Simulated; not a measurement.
# Gradients around a point defect in HfO2 with Ti replacing Hf

Defect: Ti replacing Hf, neutral cell, 48 atoms; a supercell of HfO2 (baddeleyite type, P2_1/c) built from a structure deposited in the COD, with the ions relaxed around the defect (PBE).

```
Ti Hf O
1.0
    -5.97666    5.18570    5.21387
     4.25934   -5.18570    5.21387
     5.97666    5.18570   -5.21387
Ti Hf O
1 15 32
Cartesian
  1.1549 0.2591 1.0775
  0.3606 0.2260 6.3049
  1.2360 5.3984 1.0819
  6.3584 0.2257 1.0865
  3.4320 2.7824 1.5181
  -1.6504 8.0070 1.5295
  -2.5588 2.8419 6.7232
  -1.6618 2.8145 1.5123
  3.0438 4.9756 4.1304
  3.8804 4.9699 -1.0810
  3.0075 -0.2088 4.1047
  -2.1111 4.9611 4.1409
  0.8298 2.3703 3.6972
  5.9140 -2.8178 3.7034
  6.7856 2.3816 -1.5278
  5.9250 2.3799 3.6996
  1.8730 3.9333 2.4993
  6.9940 -1.2515 2.5015
  1.8472 -1.1875 2.4481
  1.0282 -1.2536 7.7046
  2.7629 1.2950 0.1403
  1.9531 1.3391 5.3308
  2.8083 6.5191 0.1078
  7.9434 1.3358 0.1080
  2.3768 1.2676 2.7133
  -2.7347 6.4543 2.7257
  2.3836 6.4494 2.7177
  3.2508 6.4459 -2.5016
  1.4983 3.8499 5.1163
  2.3055 3.8344 -0.1082
  1.4499 -1.3398 5.0988
  -3.6722 3.8454 5.0988
  0.1087 1.6728 1.7520
  -0.8160 1.7264 7.0213
  0.0733 6.9304 1.7727
  5.1874 1.7404 1.7776
  4.6140 4.3253 0.8265
  -0.4173 9.5523 0.8505
  -1.3295 4.3110 6.0236
  -0.4886 4.3174 0.8139
  4.1834 3.4373 3.4383
  5.0484 3.4453 -1.7821
  4.1611 -1.7527 3.4326
  -0.9082 3.4386 3.4083
  -0.3616 0.8605 4.3924
  4.7790 -4.3528 4.4485
  5.6169 0.8590 -0.8249
  4.7589 0.8418 4.3790
```

Atom numbers follow the list; atoms alike are taken as one site, whose name carries the number of the first.

The defect sits at fractional position (0.1283, 0.2335, 0.1551).

Level of theory: DFT, PBE, plane waves and PAW (field gradients read without the response of the frozen cores, which leaves them typically 4 to 6 % off), scalar-relativistic, 420 eV cutoff, Γ-centred 3×4×3 k-points, Fermi–Dirac smearing 0.01 eV.

Conventions: |V_zz| ≥ |V_yy| ≥ |V_xx|, η = (V_xx − V_yy)/V_zz, C_Q = eQV_zz/h.

Moments used: Q(47Ti) = 302.0 mb; Q(17O) = -25.58 mb; Q(177Hf) = 3365 mb.

Task: What gradients do the nuclei at and around the defect feel?

Result: The run is not spin-polarised.

```csv
site,atoms alike,distance (Å),to the next image (Å),V_zz (10²¹ V/m²),η,C_Q (MHz)
Ti,1,0.00,8.50,3.04,0.10,22.2
O33,1,1.88,7.69,2.79,0.44,-1.72
O38,1,1.92,7.00,2.80,0.47,-1.73
O46,1,2.03,6.77,2.36,0.77,-1.46
O19,1,2.11,6.44,2.06,0.96,-1.28
O21,1,2.13,7.39,1.94,0.76,-1.20
Hf9,1,3.24,5.93,13.95,0.29,1135
Hf2,1,5.28,5.29,12.02,0.16,978
O37,1,5.34,5.64,1.42,0.97,-0.879
```

The nearest sites are listed, then the nearest (where missing) and the farthest of each element: 9 of 48 sites, with |V_zz| up to 14.26 on the others.

In the pure host the sites of Hf and O aren't cubic and carry a gradient already, which isn't given here, so their values aren't the defect's effect alone.

The impurity has 7 O at 1.88–2.30 Å.

The defect repeats with the cell of 48 atoms, so it feels its images. Hf2 and O37 lie about as near to a second image as to the first, so V_zz and η there (zeros too) aren't those beside a lone defect. Without spin–orbit coupling the gradients at and beside Hf can be off by some per cent, at some sites by more. Where η is near 1 the sign of V_zz means little.

Timing: the run behind this (48 atoms in its input) needed 20 min (wall time) on 4 threads of Arm Neoverse V1, with a peak memory of 6.5 GiB. The command was `dft run input.yaml --threads 4 --pin off --max-ram 8192MiB --backend cpu --events-out ev --progress --plain --runs-dir out`. The machine was shared, and the program was a development build.
